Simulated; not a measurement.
Relaxed structure of aniline on the (001) surface of MoS2, one molecule per 77.5 Å² (the molecule's atoms stand last):

```
CELL_PARAMETERS angstrom
9.45885 0.00000 0.00000
-4.72942 8.19160 0.00000
0.00000 0.00000 26.97823
ATOMIC_POSITIONS crystal
S 0.44444 0.22222 0.29654
S 0.44444 0.55556 0.29654
S 0.44444 0.88889 0.29654
S 0.77778 0.22222 0.29654
S 0.77778 0.55556 0.29654
S 0.77778 0.88889 0.29654
S 0.11111 0.22222 0.29654
S 0.11111 0.55556 0.29654
S 0.11111 0.88889 0.29654
Mo 0.22226 0.11115 0.35467
Mo 0.22212 0.44439 0.35474
Mo 0.22226 0.77778 0.35467
Mo 0.55545 0.11106 0.35466
Mo 0.55559 0.44452 0.35463
Mo 0.55561 0.77772 0.35462
Mo 0.88884 0.11112 0.35467
Mo 0.88884 0.44440 0.35467
Mo 0.88897 0.77782 0.35460
S 0.44464 0.22265 0.41269
S 0.44452 0.55559 0.41285
S 0.44466 0.88861 0.41267
S 0.77746 0.22210 0.41241
S 0.77782 0.55567 0.41276
S 0.77782 0.88882 0.41276
S 0.11094 0.22204 0.41288
S 0.11093 0.55557 0.41288
S 0.11122 0.88894 0.41285
N 0.40910 0.03581 0.52204
C 0.57772 0.12133 0.52588
C 0.66428 0.29322 0.52656
C 0.83419 0.37868 0.52812
C 0.92211 0.29611 0.52880
C 0.83677 0.12563 0.52783
C 0.66686 0.03861 0.52629
H 0.35021 0.91570 0.53090
H 0.34833 0.09478 0.53137
H 0.59711 0.35916 0.52535
H 0.89846 0.51174 0.52802
H 0.05503 0.36356 0.52930
H 0.90308 0.05886 0.52749
H 0.60173 0.90552 0.52489
```

The calculation used DFT PBE+D3(BJ), scalar-relativistic, plane waves, PAW. Settings: cutoff 420 eV, Γ-centred mesh 2×2×1 on the computed 41-atom cell, Gaussian smearing of 0.05 eV; no spin polarisation. A dipole correction removes the field between periodic images along c.

The slab and the molecular layer are also computed alone at these places.

Q: How does the adsorption energy per molecule split into interaction and deformation?

A: E_ads = -0.691 eV: interaction of the rigid parts -0.700 eV, deformation of the slab +0.012 eV, deformation of the molecule with its lateral interactions -0.003 eV.

Q: How much charge moves across the plane at z = 12.61 Å, midway between slab and molecule?

A: About 0.05 electrons a cell move down to the slab; half the integral of |Δρ| is 0.17 e.

Q: How does the density difference (whole less rigid parts, positive where electrons gather), summed over the plane, run along c?

A: (z (Å), Δρ (e/Å)): (6.04, 0.000), (6.18, 0.000), (6.32, 0.000), (6.46, 0.000), (6.60, 0.000), (6.89, 0.001), (7.03, 0.001), (7.17, 0.000), (7.31, 0.000), (7.45, 0.000), (7.59, -0.001), (7.73, -0.001), (7.87, -0.001), (8.01, -0.001), (8.15, -0.001), (8.43, 0.001), (8.57, 0.001), (8.71, 0.002), (8.85, 0.002), (8.99, 0.001), (9.13, 0.000), (9.27, 0.000), (9.41, 0.004), (9.55, 0.007), (9.70, 0.008), (9.98, 0.000), (10.12, -0.004), (10.26, -0.007), (10.40, -0.008), (10.54, -0.007), (10.68, -0.003), (10.82, 0.003), (10.96, 0.008), (11.10, 0.012), (11.24, 0.013), (11.52, 0.015), (11.66, 0.020), (11.80, 0.027), (11.94, 0.035), (12.08, 0.041), (12.22, 0.045), (12.37, 0.047), (12.51, 0.044), (12.65, 0.038), (12.79, 0.028), (13.07, 0.001), (13.21, -0.014), (13.35, -0.029), (13.49, -0.042), (13.63, -0.049), (13.77, -0.048), (13.91, -0.032), (14.05, -0.006), (14.19, 0.008), (14.33, 0.000), (14.61, -0.029), (14.75, -0.031), (14.89, -0.028), (15.03, -0.024), (15.18, -0.018), (15.32, -0.014), (15.46, -0.010), (15.60, -0.007), (15.74, -0.005), (15.88, -0.003), (16.16, -0.001), (16.30, -0.001), (16.44, -0.001), (16.58, 0.000), (16.72, 0.000)

Wall time of the runs, where recorded: PBE+D3(BJ) single point (3 runs, 14 to 41 atoms), 3.8 to 27 s each on 8 threads; PBE+D3(BJ) cell relaxation (3 atoms), 31 s on one thread; PBE+D3(BJ) relaxation (4 runs, 14 to 41 atoms), 14 s to 29 min each on 4 to 8 threads. They ran on various Arm Neoverse and Intel Xeon processors. Launch command of the longest: `dft run input.yaml --threads 8 --pin off --max-ram 20480MiB --backend cpu --events-out ev --progress --plain --runs-dir out`. This isn't a like-for-like benchmark. The hosts were shared with other jobs. The program was a development build.
